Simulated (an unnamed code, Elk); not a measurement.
## Where the states of Zr lie

```xyz
2
Lattice="3.2392 0.0000 0.0000 -1.6196 2.8053 0.0000 0.0000 0.0000 5.1722" Properties=species:S:1:pos:R:3 pbc="T T T"
Zr    0.0000    1.8702    1.2931
Zr    1.6196    0.9351    3.8792
```

Structure from Materials Project entry mp-131 (possibly hypothetical), not relaxed further.

All numbers below come from DFT, PBE, all-electron APW+lo, Dirac cores, scalar-relativistic bands in Elk 11.2.3 with local patches.

Settings: a Γ-centred 10×10×6 k mesh, Fermi–Dirac smearing of 0.0544 eV, R·Kmax = 8 on the mean sphere radius, lmax = 10, no spin polarisation; the unnamed code's LAPW agrees with Elk's plain run of this crystal in finding no gap (where the two part, Elk's levels and gaps are left out).

States per eV and cell, averaged over 0.6 eV, from -5.5 to 6.4 eV, with energies (bin centres) from the Fermi level; empty bins are left out. The partial columns, the largest 4 alone, are parts inside the muffin-tin spheres by angular momentum, or the part between the spheres (interstitial), summed over atoms of an element.

```tsv
E (eV)	total	Zr d	interstitial	Zr p	Zr s
-5.3	0.07	0.00	0.05	0.00	0.02
-4.8	0.19	0.00	0.13	0.01	0.06
-4.2	0.31	0.01	0.20	0.02	0.09
-3.6	0.52	0.04	0.32	0.03	0.12
-3.0	1.36	0.33	0.75	0.06	0.21
-2.4	2.40	0.88	1.21	0.09	0.22
-1.9	2.41	1.06	1.13	0.10	0.11
-1.3	2.27	1.11	0.98	0.12	0.04
-0.7	3.24	1.63	1.36	0.20	0.03
-0.1	1.70	0.92	0.66	0.10	0.01
0.5	3.68	2.12	1.31	0.19	0.03
1.0	3.65	2.18	1.22	0.20	0.03
1.6	2.64	1.70	0.79	0.11	0.01
2.2	1.52	1.10	0.37	0.03	0.00
2.8	1.48	1.13	0.31	0.02	0.00
3.3	1.62	1.29	0.30	0.02	0.01
3.9	2.13	1.72	0.35	0.03	0.01
4.5	3.46	2.89	0.48	0.05	0.02
5.1	2.63	2.25	0.31	0.04	0.02
5.7	1.21	0.92	0.20	0.06	0.02
6.2	1.06	0.68	0.24	0.08	0.04
```

**Question.** Which of the resolved shells contributes most within 0.3 eV of the Fermi level?

**Answer.** Zr d, with 56 % of all states there; Zr p follows with 6 %.

**Question.** Where is the centre of the filled Zr d states between -15 eV and the top of the filled states?

**Answer.** -1.44 eV from the Fermi level.

Wall time with 2 atoms in the input: unnamed code, 25 s, on one thread (processor not recorded). Time covers all that its run computed. The unnamed code was a development build.
